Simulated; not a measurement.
# LiPb (Pm-3m)

All numbers below come from DFT PBEsol, scalar-relativistic, plane waves, PAW.

Plane waves to 420 eV, a k mesh through Γ of 12×12×12 on the computed 2-atom cell and Gaussian smearing (0.10 eV); no spin polarisation.

The structure is relaxed at this level of theory with its symmetry kept. Whether it is the stable form of this composition wasn't checked.

```yaml
crystal:
  lattice:
    - [3.51509, 0.00000, 0.00000]
    - [0.00000, 3.51509, 0.00000]
    - [0.00000, 0.00000, 3.51509]
  atoms:
    - { symbol: Li, position: [0.50000, 0.50000, 0.50000] }
    - { symbol: Pb, position: [0.00000, 0.00000, 0.00000] }
```

| Quantity | Value |
| --- | --- |
| Space group | Pm-3m (No. 221) |
| Volume per atom | 21.72 Å³ |
| Formation energy from the elements' standard states (uncorrected) | -0.290 eV/atom |
| Kohn–Sham band gap | none (metal) |
| Density of states at the Fermi level | 0.68 states/eV per cell |
| Löwdin character within 0.5 eV of the Fermi level | Pb 6p 80 %, Pb 6s 11 %, unprojected 5 % |
| Bulk modulus | 36 GPa |
| Its pressure derivative | 4.4 |
| Bader charges (e) | Li (1 in the cell) 0.84, Pb (1 in the cell) -0.84 |

Spin-orbit coupling is left out, which matters for the bands of heavy elements.

Timing: 8 of the runs behind this took 1.5 to 19 s of wall time each (median 2.7 s), on 1 to 4 threads of AMD EPYC 9R45 (Zen 5) or Arm Neoverse V1 (where recorded). Of these: PBEsol cell relaxation, 1.6 s on 4 threads; PBEsol single point (5 runs), 2.7 to 19 s each on one thread. This isn't a like-for-like benchmark. Some hosts were shared, so the times are rough. The program was a development build.
